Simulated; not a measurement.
Crystal: LuBi2ClO4.

```
Bi Lu Cl O
1.0
     3.82320    0.00000    0.00000
     0.00000    3.82320    0.00000
     0.00000    0.00000    8.85600
Bi Lu Cl O
2 1 1 4
Direct
  0.50000 0.50000 0.28070
  0.50000 0.50000 0.71930
  0.00000 0.00000 0.00000
  0.00000 0.00000 0.50000
  0.00000 0.50000 0.15200
  0.50000 0.00000 0.15200
  0.00000 0.50000 0.84800
  0.50000 0.00000 0.84800
```

Base run:

```yaml
Program: an electronic-structure code
Functional: PBEsol
Potentials_or_basis: all-electron LAPW, scalar-relativistic
Cutoff: 325 eV
Density_cutoff: 1301 eV
Basis_error_allowed: 0.002 eV/atom
k_mesh: 7 × 7 × 3
Occupations: fermi-dirac, width 0.05 eV
Spin: no spin polarisation
```

Its results: band gap on the k mesh 1.28 eV, indirect (least direct gap 1.50 eV); pressure -1.1 GPa; largest force 0.188 eV/Å.

Task: The run is repeated on the same cell with these changes: functional from PBEsol to LDA. What comes out?

Result: Band gap on the k mesh 1.25 eV, indirect (least direct gap 1.48 eV); pressure -4.8 GPa; largest force 0.471 eV/Å.

LDA binds more tightly than PBEsol, so the same cell stands under less pressure.

Caveats: spin-orbit coupling is left out, which as a rule narrows the gap of such compounds by several tenths of an eV; the mesh misses the band edges, which the band path finds closer together.

Not every run made on this cell is shown here.

Wall times with 8 atoms in the input: PBEsol band structure, 65 s; LDA band structure, 66 s. They ran on 4 threads of Arm Neoverse V1. Launch command: `dft run input.yaml --threads 4 --pin off --max-ram 12288MiB --backend cpu --events-out ev --progress --plain --runs-dir out`. The times give a sense of scale, and aren't a controlled comparison. The hosts were shared, so the times are rough. The program was a development build.
